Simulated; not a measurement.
**Ag: equation of state with r2SCAN**

The system is Ag.

```xyz
1
Lattice="0.0000 2.0427 2.0427 2.0427 0.0000 2.0427 2.0427 2.0427 0.0000" Properties=species:S:1:pos:R:3 pbc="T T T"
Ag    0.0000    0.0000    0.0000
```

```
Program             : unnamed code
Task                : equation of state
Functional          : r2SCAN
Potentials or basis : all-electron LAPW, scalar-relativistic
Basis error allowed : 0.001 eV/atom
k mesh              : 11 × 11 × 11
Occupations         : fermi-dirac, width 0.05 eV
Spin                : no spin polarisation
```

The equilibrium volume is 17.25 Å³/atom and the bulk modulus is 101 GPa. The pressure derivative of the bulk modulus is 6.2.

Energy against volume, from the lowest point:
| volume (Å³/atom) | energy (meV/atom) |
| --- | --- |
| 16.025 | 32.48 |
| 16.366 | 15.91 |
| 16.707 | 5.51 |
| 17.048 | 0.42 |
| 17.389 | 0.00 |
| 17.730 | 3.57 |
| 18.071 | 10.66 |

All runs of the series together: 29 s on 1 thread of Intel(R) Xeon(R) Platinum 8488C (Sapphire Rapids), with other jobs on the host.

Zero-point motion and thermal expansion aren't in these numbers.
